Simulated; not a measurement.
# Relativistic treatment of HgI

```yaml
crystal:
  lattice:
    - [-2.46000, 2.46000, 5.80500]
    - [2.46000, -2.46000, 5.80500]
    - [2.46000, 2.46000, -5.80500]
  atoms:
    - { symbol: Hg, position: [0.11600, 0.11600, 0.00000] }
    - { symbol: Hg, position: [0.88400, 0.88400, 0.00000] }
    - { symbol: I, position: [0.34700, 0.34700, 0.00000] }
    - { symbol: I, position: [0.65300, 0.65300, 0.00000] }
```

Atoms are numbered in the order listed.

The cell is COD entry 1011078, as deposited and not checked against the literature; nothing was relaxed. It is an old determination, and later ones may differ.

One fixed cell is solved with PBE by all-electron LAPW under different relativistic treatments. Pressure is positive in compression.

Numerical set-up: a Γ-centred 8×8×8 k mesh, Fermi–Dirac smearing of 0.02 eV, basis error target 0.5 meV/atom, no spin polarisation.

Problem. Order the settings by the pressure that they give at this fixed cell, lowest first.
A. with spin–orbit coupling
B. scalar-relativistic
C. non-relativistic

Solution. A (2.29 GPa), B (2.57 GPa), C (7.23 GPa).

| setting | P (GPa) | gap over the k mesh and a high-symmetry path (eV) | force Hg1 z (eV/Å) | lowest level at Γ above −25 eV, from the valence-band top or, without a gap, the Fermi level (eV) |
| --- | --- | --- | --- | --- |
| scalar-relativistic | 2.57 | 1.54 | -0.951 | -12.34 |
| non-relativistic | 7.23 | 2.12 | -0.523 | -12.05 |
| with spin–orbit coupling | 2.29 | 1.48 | -0.961 | -12.41 |

Run times: 3 timed runs behind this (inputs of 4 atoms) took 3.4 to 31 min of wall time each, on one thread of Arm Neoverse V2 or Intel Xeon at 2.7 GHz. Launch command: `dft run input.yaml --threads 1 --pin off --max-ram 4096MiB --backend cpu --events-out ev --progress --plain --runs-dir out`. The hosts were shared, so the times are rough. The program was a development build.
